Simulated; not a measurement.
WS2:

```
W S
1.0
     1.57900    0.91164    6.16333
    -1.57900    0.91164    6.16333
     0.00000   -1.82327    6.16333
W S
1 2
Direct
  0.00000 0.00000 0.00000
  0.75030 0.75030 0.75030
  0.58100 0.58100 0.58100
```

Measurements of this composition are mostly on another form, of space group No. 194.

Base run:

* Program: an electronic-structure code
* Functional: PBE
* Potentials or basis: all-electron LAPW, scalar-relativistic
* Cutoff: 265 eV (chosen from the basis error)
* Basis error allowed: 0.002 eV/atom
* k mesh: 10 × 10 × 10
* Occupations: fermi-dirac, width 0.05 eV
* Spin: no spin polarisation

Its results: band gap on the k mesh 1.07 eV, indirect (least direct gap 2.24 eV); pressure 4.6 GPa; largest force 0.610 eV/Å.

Problem. The run is repeated on the same cell with these changes: functional from PBE to r2SCAN. What comes out?

Solution. Band gap on the k mesh 1.18 eV, indirect (least direct gap 2.37 eV); pressure 2.6 GPa; largest force 0.621 eV/Å.

r2SCAN gives the wider gap, since meta-GGAs in the generalised Kohn-Sham scheme recover part of the derivative discontinuity.

Caveats: spin-orbit coupling is left out, which moves the levels of the heavy elements.

A k mesh can miss the band edges.

Of two timed runs behind this (inputs of 3 atoms), the shorter took 65 s of wall time and the longer 75 s, on 2 threads of Intel Xeon at 2.7 GHz. Of these: r2SCAN band structure, 75 s. Launch command: `dft run input.yaml --threads 2 --pin off --max-ram 6144MiB --backend cpu --events-out ev --progress --plain --runs-dir out`. The hosts were shared with other jobs. The program was a development build.
